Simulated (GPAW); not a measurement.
Runs of GPAW 26.7.0 on V. It takes space group Im-3m (No. 229, cubic). The conventional cell has a = 3.029 Å, b = 3.029 Å, c = 3.029 Å, α = 90.00°, β = 90.00°, γ = 90.00°. V (site symmetry m-3m) has 8 V at 2.62 Å as nearest neighbours. 

```tsv
task	level	potentials or basis	cell	smearing	optimizer	fmax	max steps	convergence	band path	gap on the mesh (eV)	pressure (GPa)	moment (μB)	relaxed volume (Å³/atom)
relaxation of cell and atoms	PBEsol+D3(BJ)	PAW data sets generated in the run's folder for this functional, pw	relaxed	fermi-dirac 0.05 eV	LBFGS	0.01 eV/Å	60	density=1e-05 forces=0.0001	-	none	0.0	0.00	12.48
band structure	RPBE	the program's PAW data sets (release 1.2.1) made for this functional, pw	as given	fermi-dirac 0.05 eV	-	-	-	-	GHNGPH,PN	-	0.3	0.00	-
single point	PBE	GPAW PAW data sets (gpaw-data 1.2.1), pw	as given	gaussian 0.015 eV	-	-	-	-	-	none	-4.2	0.11	-
single point	PBE	GPAW PAW data sets (gpaw-data 1.2.1), pw	as given	gaussian 0.028 eV	-	-	-	-	-	none	-4.2	0.11	-
relaxation of cell and atoms	PBE+D4	GPAW PAW data sets (gpaw-data 1.2.1), pw	relaxed	fermi-dirac 0.05 eV	BFGS	0.02 eV/Å	60	density=1e-05 forces=0.0001	-	none	0.1	0.00	13.26
single point	PBE	GPAW PAW data sets (gpaw-data 1.2.1), pw	as given	fermi-dirac 0.05 eV	-	-	-	-	-	none	(a)	0.00	-
single point	PBE	GPAW PAW data sets (gpaw-data 1.2.1), pw	as given	gaussian 0.026 eV	-	-	-	-	-	none	-4.2	0.11	-
single point	PBE	GPAW PAW data sets (gpaw-data 1.2.1), pw	as given	gaussian 0.018 eV	-	-	-	-	-	none	-4.2	0.11	-
single point	PBE	GPAW PAW data sets (gpaw-data 1.2.1), pw	as given	gaussian 0.024 eV	-	-	-	-	-	none	-4.2	0.11	-
relaxation of cell and atoms	BLYP+D3(BJ)	PAW data sets generated in the run's folder for this functional, pw	relaxed	fermi-dirac 0.05 eV	BFGS	0.01 eV/Å	40	density=1e-05 forces=0.0001	-	none	-0.1	0.00	12.34
single point	PBE	GPAW PAW data sets (gpaw-data 1.2.1), pw	the cell as VASP's run set it	gaussian 0.02 eV	-	-	-	-	-	none	-4.2	0.11	-
hyperfine couplings	PW91	PAW data sets generated in the run's folder for this functional, pw	as given	fermi-dirac 0.05 eV	-	-	-	-	-	none	(b)	0.00	-
```

Alike in all rows: spin collinear, ferromagnetic start; k mesh 12 × 12 × 12; cutoff (eV) 600.

Fill in the values left out.

(a) -4.3; (b) -5.0.

Caveats: each step starts from the last one's moments, so a moment once lost doesn't come back (some runs); the real-space grid changes only in steps as the cell moves (some runs); pairwise dispersion overbinds metals, which lowers pressure and volume (some runs); the volume moved by -10 % from the deposited cell, more than functionals usually miss (some runs); the volume moved by -11 % from the deposited cell, more than functionals usually miss (some runs); the dipolar part lacks the spin inside other atoms' spheres (some runs).

A k mesh can miss the band edges.

A gap of «none» marks a metal or a gap under the smearing width.

Not every run made on this cell is shown here.

Timing: 11 timed runs behind this took 23 to 61 s of wall time each (median 31 s), on one thread of various Arm Neoverse and Intel Xeon processors. For example: PBE single point (6 runs), 25 to 35 s each; RPBE band structure, 31 s; PBE+D4 cell relaxation, 46 s; PBEsol+D3(BJ) cell relaxation, 53 s; BLYP+D3(BJ) cell relaxation, 61 s. Each time covers all that its run computed. The hosts were shared with other jobs.
